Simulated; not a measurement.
Strain response of BeCo

The calculation used DFT r2SCAN, scalar-relativistic, plane waves, PAW. Run with 500 eV cutoff, 20×20×20 k-mesh, Gaussian smearing of 0.10 eV, collinear spin.

Reference structure (relaxed):

```
Be Co
1.0
     2.57286    0.00000    0.00000
     0.00000    2.57286    0.00000
     0.00000    0.00000    2.57286
Be Co
1 1
Cartesian
  0.0000 0.0000 0.0000
  1.2864 1.2864 1.2864
```

Deformation: biaxial strain in the a-b plane, with the length and tilt of c and the atoms relaxed, all within the symmetry that the strain leaves. Energies are extrapolated to zero smearing.

With moments and this functional the run may sit in a state above the lowest one.

| strain (%) | ΔE (meV/atom) | a (Å) | b (Å) | c (Å) | moment (μB/cell) |
| --- | --- | --- | --- | --- | --- |
| -2.0 | 7.0 | 2.521 | 2.521 | 2.630 | 0.46 |
| -1.0 | 1.7 | 2.547 | 2.547 | 2.600 | 0.46 |
| +0.0 | 0.0 | 2.573 | 2.573 | 2.573 | 0.47 |
| +1.0 | 1.6 | 2.599 | 2.599 | 2.548 | 0.49 |
| +2.0 | 6.0 | 2.624 | 2.624 | 2.525 | 0.52 |

Q: What stiffness (1/V) d²E/dε² at zero strain does a cubic fit over all points give?

A: A cubic fit gives (1/V) d²E/dε² = 615 GPa at zero strain (twice the biaxial modulus).

Q: How does the free axis c answer a small strain?

A: Between the innermost points its strain is -1.00 times the applied one.

2 further runs of this set didn't finish or converge.

Wall time of the runs with 2 atoms in the input, where recorded: r2SCAN single point, 46 s on one thread of Arm Neoverse V1; r2SCAN cell relaxation (4 runs), 4.7 to 5.1 min each on one thread of Arm Neoverse V2. The times give a sense of scale, and aren't a controlled comparison. The hosts were shared, so the times are rough. The program was a development build.
